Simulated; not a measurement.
**Elastic constants of RbBr (Fm-3m), step by step**

```yaml
crystal:
  lattice:
    - [0.00000, 3.46173, 3.46173]
    - [3.46173, 0.00000, 3.46173]
    - [3.46173, 3.46173, 0.00000]
  atoms:
    - { symbol: Rb, position: [0.00000, 0.00000, 0.00000] }
    - { symbol: Br, position: [0.50000, 0.50000, 0.50000] }
```

The conventional cell has a = 6.923 Å, b = 6.923 Å, c = 6.923 Å, α = 90.00°, β = 90.00°, γ = 90.00°. Around Rb (atom 1) lie 6 Br at 3.46 Å. Br (atom 2) has 6 Rb at 3.46 Å as nearest neighbours.

Level of theory, where no other is named: r²SCAN, all-electron LAPW, scalar-relativistic. k mesh 6×6×6, strains of ±0.003, fixed occupations, basis error target 0.5 meV/atom. The cell was relaxed by PAW under this functional.

The cell is cubic and carries a residual pressure of 0.01 GPa at this level. Each strain component that symmetry leaves independent is applied at ±0.003, the ions relax wherever a strain frees them, and the stress (tension positive, GPa) is read. Shears are engineering strains, γ = 2ε.

```tsv
strain	size	σxx	σyy	σzz	σyz	σxz	σxy
xx	-0.003	-0.1170	-0.0227	-0.0227	0.0000	0.0000	0.0000
xx	+0.003	0.0902	0.0003	0.0003	0.0000	0.0000	0.0000
yz	-0.003	-0.0111	-0.0111	-0.0111	-0.0120	0.0000	0.0000
yz	+0.003	-0.0111	-0.0111	-0.0111	0.0120	0.0000	0.0000
```

A central difference gives one constant, for example C11 ≈ (0.0902 − (-0.1170))/(0.006) = 34.5 GPa; the program then imposes the crystal's symmetry on the whole matrix.

(1) What are the independent elastic constants?

(2) Do they meet the Born conditions?

(3) What moduli does a random aggregate of grains have?

(4) With the density of 3.310 g/cm³, how fast does sound travel, and what Debye temperature follows?

(5) How far do the constants move if PAW replaces LAPW in the same cell?

(6) How far do the constants move if all-electron PAW (datasets made for the crystal) replaces LAPW in the same cell?

(7) How do the constants change if the ions are clamped to the homogeneous strain?

(8) What happens at 30 GPa (cell relaxed there)?

## Answers

(1) C11 = 34.5, C12 = 3.8, C44 = 4.0 GPa.

(2) C11 − C12 = 30.7, C11 + 2C12 = 42.2 and C44 = 4.0 GPa must all be positive, so the crystal is elastically stable; that says nothing yet of its phonons.

(3) B = (C11 + 2C12)/3 = 14.1 GPa. G_V = (C11 − C12 + 3C44)/5 = 8.5 and G_R = 5(C11 − C12)C44/(4C44 + 3(C11 − C12)) = 5.7, so G_H = 7.1 GPa. Then E = 9BG/(3B + G) = 18.2 GPa, ν = (3B − 2G)/(6B + 2G) = 0.284 and B/G = 1.98, on the ductile side of Pugh's 1.75 (a rule of thumb, made for metals; it doesn't predict ductility here).

(4) 

```csv
direction,slow (m/s),middle (m/s),fast (m/s)
[100],1098,1098,3230
[110],1098,2153,2646
[111],1869,1869,2420
```

The mean of v⁻³ over directions and branches gives v_m = 1554 m/s and θ_D = (ħ/k_B) v_m (6π²n)^(1/3) = 134 K, n being atoms per volume. Young's modulus spans 11 to 34 GPa over directions, and the universal anisotropy index is 2.53.

(5) 

| constant | LAPW (GPa) | PAW (GPa) | difference |
| --- | --- | --- | --- |
| C11 | 34.5 | 34.5 | 0.0 |
| C12 | 3.8 | 3.9 | 0.1 |
| C44 | 4.0 | 4.0 | 0.0 |

(6) 

```json
{"constant": "C11", "LAPW (GPa)": "34.5", "all-electron PAW (datasets made for the crystal) (GPa)": "34.5", "difference": "0.0"}
{"constant": "C12", "LAPW (GPa)": "3.8", "all-electron PAW (datasets made for the crystal) (GPa)": "3.9", "difference": "0.1"}
{"constant": "C44", "LAPW (GPa)": "4.0", "all-electron PAW (datasets made for the crystal) (GPa)": "4.0", "difference": "0.0"}
```

(7) None moves by more than 0.3 GPa: by symmetry a homogeneous strain puts no force on these sites.

(8) The volume falls to 0.5809 of its value, and C11 = 323.6, C12 = 31.0, C44 = -19.9 GPa (slopes of the stress), in this structure whether or not another phase takes over. The matrix has a negative eigenvalue there, so the lattice is mechanically unstable at that pressure.

Known limits: the frozen-core PAW files of the compared runs were fitted under PBE, their cores solved anew for this functional.

Run times: 5 timed runs behind this (r2SCAN elastic-constant; inputs of 2 atoms) took 25 to 57 s of wall time each (median 44 s), on one thread of Arm Neoverse V2. Launch command: `dft run input.yaml --threads 1 --pin off --max-ram 2560MiB --backend cpu --events-out ev --progress --plain --runs-dir out`. The hosts were shared, so the times are rough. The program was a development build.
